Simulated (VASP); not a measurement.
## ScHO2: equation of state with PBE

Crystal: ScHO2.

```
Sc O H
1.0
     3.40191    0.00000    0.00000
     0.60276    3.81033    0.00000
     1.04411    0.34345    7.08719
Sc O H
2 4 2
Direct
  0.43456 0.80680 0.30637
  0.58882 0.18785 0.68356
  0.95756 0.84786 0.16332
  0.05860 0.15934 0.84116
  0.70577 0.70492 0.57230
  0.28446 0.29203 0.43124
  0.01992 0.03081 0.97563
  0.02857 0.47248 0.48693
```

The cell comes from a database or a generator and needn't be the stable form of this composition.

- Program: VASP 6.6.1
- Task: equation of state
- Functional: PBE
- Potentials or basis: VASP PAW PBE potentials, release 64 (Sc_sv, O, H)
- Cutoff: 520 eV
- k mesh: 8 × 7 × 4
- Occupations: fermi-dirac, width 0.05 eV
- Spin: no spin polarisation
- Further INCAR settings: ALGO = Normal; EDIFF = 1e-07; NBANDS = 34

```json
{
  "Equilibrium volume": "11.57 Å³/atom",
  "Bulk modulus at fixed shape and positions": "132 GPa",
  "Pressure derivative of the bulk modulus": "4.0"
}
```

Energy against volume, from the lowest point:
```csv
volume (Å³/atom),energy (meV/atom)
10.794,23.75
11.024,11.23
11.254,3.46
11.483,0.00
11.713,0.44
11.943,4.40
12.172,11.55
```

All runs of the series together: 31 min on 1 thread of Intel(R) Xeon(R) Platinum 8488C (Sapphire Rapids), with other jobs on the host.

Caveat: the cell was scaled at fixed shape and fractional positions, which overstates the stiffness of a crystal with free parameters, most of all of layers and chains.
